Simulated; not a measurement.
Crystal: MoSe2.

```
CELL_PARAMETERS angstrom
3.28800 0.00000 0.00000
-1.64400 2.84749 0.00000
0.00000 0.00000 12.90000
ATOMIC_POSITIONS crystal
Mo 0.66667 0.33333 0.75000
Mo 0.33333 0.66667 0.25000
Se 0.66667 0.33333 0.37500
Se 0.33333 0.66667 0.87500
Se 0.66667 0.33333 0.12500
Se 0.33333 0.66667 0.62500
```

```yaml
Program: an electronic-structure code
Task: relaxation of cell and atoms
Functional: RPBE
Potentials_or_basis: built-in PAW
Cutoff: "420 eV (not typed: the program's choice for these potentials)"
k_mesh: 9 × 9 × 2
Occupations: fermi-dirac, width 0.05 eV
Spin: no spin polarisation
```

At the start: volume 20.13 Å³/atom.

Task: Where does the relaxation end?

Result: It ends after 19 steps and the volume is 28.43 Å³/atom (+41.2 %); space group P6_3/mmc (No. 194, to 0.05 Å).

The path:
| step | energy change (eV) | largest force (eV/Å) | volume (Å³) |
| --- | --- | --- | --- |
| 1 | 0.0000 | 1.1886 | 120.78 |
| 2 | -0.2933 | 0.6829 | 133.02 |
| 3 | -0.3786 | 0.3675 | 142.15 |
| 4 | -0.4522 | 0.1251 | 141.28 |
| 5 | -0.4680 | 0.0836 | 144.48 |
| 6 | -0.4730 | 0.0019 | 147.86 |
| 7 | -0.4940 | 0.0001 | 147.86 |
| 8 | -0.5054 | 0.0153 | 151.32 |
| 9 | -0.5158 | 0.0821 | 157.46 |
| 10 | -0.5197 | 0.0066 | 161.50 |
| 11 | -0.5198 | 0.0391 | 164.67 |
| 12 | -0.5200 | 0.0001 | 164.47 |
| 13 | -0.5201 | 0.0001 | 164.24 |
| 14 | -0.5233 | 0.0004 | 164.24 |
| 15 | -0.5237 | 0.0023 | 165.96 |
| 16 | -0.5238 | 0.0145 | 169.24 |
| 17 | -0.5238 | 0.0035 | 170.05 |
| 18 | -0.5237 | 0.0006 | 170.58 |
| 19 | -0.5244 | 0.0006 | 170.58 |

Final structure:
```yaml
crystal:
  lattice:
    - [3.34928, 0.00000, 0.00000]
    - [-1.67464, 2.90057, 0.00000]
    - [0.00000, 0.00000, 17.55899]
  atoms:
    - { symbol: Mo, position: [0.66667, 0.33333, 0.75000] }
    - { symbol: Mo, position: [0.33333, 0.66667, 0.25000] }
    - { symbol: Se, position: [0.66667, 0.33333, 0.34512] }
    - { symbol: Se, position: [0.33333, 0.66667, 0.84512] }
    - { symbol: Se, position: [0.66667, 0.33333, 0.15488] }
    - { symbol: Se, position: [0.33333, 0.66667, 0.65488] }
```

Caveat: the volume moved by over 15 %; the plane-wave basis is chosen anew once the cell has moved, so the energies of steps on either side of that aren't comparable; this functional lacks dispersion, which binds the layers, so the pressure and a relaxed spacing across them are unreliable, and here the layers came unbound; the volume moved by +41 % from the deposited cell, more than functionals usually miss; the PAW data sets come from PBE, with cores solved anew for the run's functional, which leaves a small shift of forces and pressure.

The RPBE cell relaxation behind this (6 atoms in its input) took 3.3 min (wall time) on 2 threads of Intel Xeon at 2.5 GHz (Skylake/Cascade Lake), with a peak memory of 0.61 GiB. Command: `dft run input.yaml --threads 2 --pin off --max-ram 5632MiB --backend cpu --events-out ev --progress --plain --runs-dir out`. The host was shared, so the time is rough. The program was a development build.
